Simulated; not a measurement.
Here is a calculation.

Contents of input.yaml:

```yaml
crystal:
  lattice:
    - [0.0, 2.8084536552, 2.8084536552]
    - [2.8084536552, 0.0, 2.8084536552]
    - [2.8084536552, 2.8084536552, 0.0]
  atoms:
    - { symbol: Se, position: [0.5, 0.5, 0.5] }
    - { symbol: Ge, position: [0.0, 0.0, 0.0] }
kpoints:
  mp_grid: { grid: [8, 8, 8] }
  band_path:
    path:
      - [0.0, 0.0, 0.0]
      - [0.5, 0.0, 0.5]
      - [0.5, 0.25, 0.75]
      - [0.375, 0.375, 0.75]
      - [0.0, 0.0, 0.0]
      - [0.5, 0.5, 0.5]
      - [0.625, 0.25, 0.625]
      - [0.5, 0.25, 0.75]
    npoints: 12
scf:
  occupations: { method: fermi_dirac, width: 0.05 }
hamiltonian:
  xc: pbesol
  pseudopotentials: { kind: all_electron, lapw: { basis_error: 0.001 } }
output:
  forces: true
  stress: true
  eigenvalues: true
```

Potentials or basis: all-electron LAPW, scalar-relativistic.

Run with:

```sh
$ dft run input.yaml --threads 1 --pin off --max-ram 3072MiB --backend cpu --events-out ev --progress --plain --runs-dir out
```

**Question.** Predict the pressure.

**Answer.** -1.9 GPa.

**Question.** Estimate the band gap on the k mesh.

**Answer.** 0.20 eV, direct.

**Question.** Predict the band gap along the path.

**Answer.** 0.11 eV, indirect (least direct gap 0.20 eV).

Levels at the corners of the path, in eV from the valence-band top:
```
point  band 20  band 21  band 22  band 23  band 24  band 25  band 26  band 27
    Γ    -5.46    -2.27    -2.27    -2.27     4.11     4.11     4.11     5.97
    X    -7.30    -6.39    -4.14    -4.14     2.74     5.66     5.66     6.97
    W    -8.32    -5.49    -5.49    -0.89     1.13     5.52     5.52     7.23
    K    -8.40    -5.91    -3.60    -3.03     3.56     3.62     5.21     6.24
    Γ    -5.46    -2.27    -2.27    -2.27     4.11     4.11     4.11     5.97
    L    -9.50    -2.03    -2.03     0.00     0.20     0.65     0.65     9.31
    U    -8.40    -5.91    -3.60    -3.03     3.56     3.62     5.21     6.24
    W    -8.32    -5.49    -5.49    -0.89     1.13     5.52     5.52     7.23
```

Caveat: the mesh misses the band edges, which the band path finds closer together.

The PBEsol band structure behind this (2 atoms in its input) took 9.1 s of wall time on one thread of Intel Xeon 6975P-C (Granite Rapids), with a peak memory of 0.32 GiB. The host was shared, and the program was a development build.
